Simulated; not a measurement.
A plane-wave DFT run (scalar-relativistic PAW potentials unless the input names others): input and command.

```yaml
crystal:
  lattice:
    - [3.7548076817, -4.3688874651, 0.0307604119]
    - [3.7548076817, 4.3688874651, 0.0307604119]
    - [-0.5495390686, 0.0, 3.4733344523]
  atoms:
    - { symbol: Mg, position: [0.0222249343, -0.0222249343, 0.0] }
    - { symbol: H, position: [0.2260324288, 0.593074402, 0.8521961066] }
    - { symbol: H, position: [0.406925598, 0.7739675712, 0.1478038934] }
    - { symbol: Cl, position: [0.2007822761, 0.2473844833, 0.5688890323] }
    - { symbol: Cl, position: [0.7526155167, 0.7992177239, 0.4311109677] }
    - { symbol: O, position: [0.2494279247, 0.7505720753, 0.0] }
basis:
  ecutwfc: 420
kpoints:
  mp_grid: { grid: [1, 1, 1] }
hamiltonian:
  xc: pbe
  dispersion: d3bj
scf:
  occupations: { method: gaussian, width: 0.02 }
  max_iter: 50
output:
  forces: true
  eigenvalues: true
  stress: true
```

```bash
dft run input.yaml --threads 2 --pin off --max-ram 5120MiB --backend cpu --events-out ev --progress --plain --runs-dir out
```

Abridged log:
```
Pseudopotentials: kind: paw
Pseudopotential: Mg, paw, valence charge 10, recommended cutoff 420 eV (normal)
Pseudopotential: H, paw, valence charge 1, recommended cutoff 420 eV (normal)
Pseudopotential: Cl, paw, valence charge 7, recommended cutoff 420 eV (normal)
Pseudopotential: O, paw, valence charge 6, recommended cutoff 420 eV (normal)
Functional definition: PBE
Crystal: 6 atoms, lattice volume = 114.103 Å³
Basis set: ecut = 420 eV, 2231 PW (Γ), exchange–correlation on 80×80×48 points (8 copies of the dense FFT grid, shifted against one another)
Bands: 22, of which v1, the nominal top of the filled ones, is band 16 counted from 1 (15 counted from 0)
Symmetry: 2 space group operations
Space group: C2 (ITA 5), of the structure as read, at distance tolerance 4.9e-5 Å
k-points: 1
Initial density: superposition of atomic densities (neutral atoms: chi_scale 0, normalization atom), corrected by the library's trained network
Initial wavefunctions: pseudopotential atomic-orbital guess
Functional: x = pbe(κ = 0.804, μ = 0.21951497), c = pbe(β = 0.06672455)
SCF iter   1: F=—  HF=-4685.185491 eV  |F-HF|=—  |Δ(HF+E_count)|=         —  Δρ=1.95e-2  dr2=3.63e-1  ethr=1.77e-3  ⟨swp⟩=7.0  Hψ=125  notcnv=0
SCF iter   2: F=—  HF=-4685.138185 eV  |F-HF|=—  |Δ(HF+E_count)|=   4.73e-2  Δρ=8.51e-3  dr2=4.31e-2  ethr=1.14e-3  ⟨swp⟩=2.0  Hψ=44  notcnv=0  defer=1
SCF iter   3: F=—  HF=-4685.149226 eV  |F-HF|=—  |Δ(HF+E_count)|=   1.10e-2  Δρ=3.33e-3  dr2=7.96e-3  ethr=1.35e-4  ⟨swp⟩=2.0  Hψ=35  notcnv=0
automatic band count: iteration 3 solves 21 bands in place of 22: the levels show a gap, and the empty bands left out lie too high to hold charge; the band table lists the bands solved (type scf.n_extra_bands for more)
SCF iter   4: F=—  HF=-4685.152219 eV  |F-HF|=—  |Δ(HF+E_count)|=   2.99e-3  Δρ=1.15e-3  dr2=1.28e-3  ethr=2.49e-5  ⟨swp⟩=3.0  Hψ=39  notcnv=0
SCF iter   5: F=—  HF=-4685.151907 eV  |F-HF|=—  |Δ(HF+E_count)|=   3.12e-4  Δρ=1.66e-4  dr2=2.23e-5  ethr=4.00e-6  ⟨swp⟩=2.0  Hψ=38  notcnv=0
SCF iter   6: F=—  HF=-4685.151869 eV  |F-HF|=—  |Δ(HF+E_count)|=   3.86e-5  Δρ=5.60e-5  dr2=4.89e-6  ethr=6.98e-8  ⟨swp⟩=2.0  Hψ=45  notcnv=0  defer=1
SCF iter   7: F=—  HF=-4685.151868 eV  |F-HF|=—  |Δ(HF+E_count)|=   7.77e-7  Δρ=1.38e-5  dr2=1.16e-7  ethr=1.53e-8  ⟨swp⟩=2.0  Hψ=29  notcnv=0
automatic band count: iteration 7 solves 20 bands in place of 21: the levels show a gap, and the empty bands left out lie too high to hold charge; the band table lists the bands solved (type scf.n_extra_bands for more)
SCF iter   8: F=-4685.151868 eV  HF=-4685.151868 eV  |F-HF|=4.25e-9  |Δ(HF+E_count)|=   8.19e-8  Δρ=2.82e-6  dr2=1.10e-8  ethr=3.13e-10  ⟨swp⟩=6.0  Hψ=87  notcnv=0
SCF 1 converged in 8 iterations: F = -4685.151868 eV  dr2 = 1.10e-8
SCF converged after 8 iterations
Free energy (F): -4685.151868 eV
Harris-Foulkes:  -4685.151868 eV  (|F-HF|=4.25e-9)
Internal energy: -4685.151868 eV  (E = F + TS)
E sigma→0 (E₀):  -4685.151868 eV
Fermi energy:    2.148867 eV
  E_disp       = -0.605353  (pairwise vdW)
--- Forces (eV/Å), atoms counted from 1 ---
  atom   1  Mg     0.00000000    -0.03029010     0.00000000
  atom   2  H      0.52240615     0.43673101     0.38987378
  atom   3  H     -0.52240615     0.43673101    -0.38987378
  atom   4  Cl    -0.41383728     0.04507225    -0.02866088
  atom   5  Cl     0.41383728     0.04507225     0.02866088
  atom   6  O      0.00000000    -0.93328327     0.00000000
--- Stress (GPa, compression-positive) ---
        2.896926       0.000000      -1.853759
        0.000000       2.296429       0.000000
       -1.853755       0.000000      14.939126
  P = ⅓ Tr σ = 6.7108 GPa (67.108 kbar)
```

Problem. Find the fault.

Solution. The fault is one k-point for a small cell (kpoints.mp_grid.grid: [4, 4, 6] → [1, 1, 1], the first being the value of the sound run). Setting it back cures it. The run converged all the same, with an energy at zero smearing 609 meV/atom above the reference's, pressure 6.71 GPa, largest force 0.933 eV/Å, gap on the mesh 5.04 eV, so convergence alone doesn't show that an input is right. A reference run on usual settings, whose relaxation ended at this geometry, converged, and the end of its own relaxation has pressure 0.05 GPa, largest force 0.003 eV/Å, gap on the mesh 5.14 eV.

Time: 0.48 s on 2 threads of AMD EPYC 7B13 (Zen 3), on a shared host, peak memory 0.34 GiB.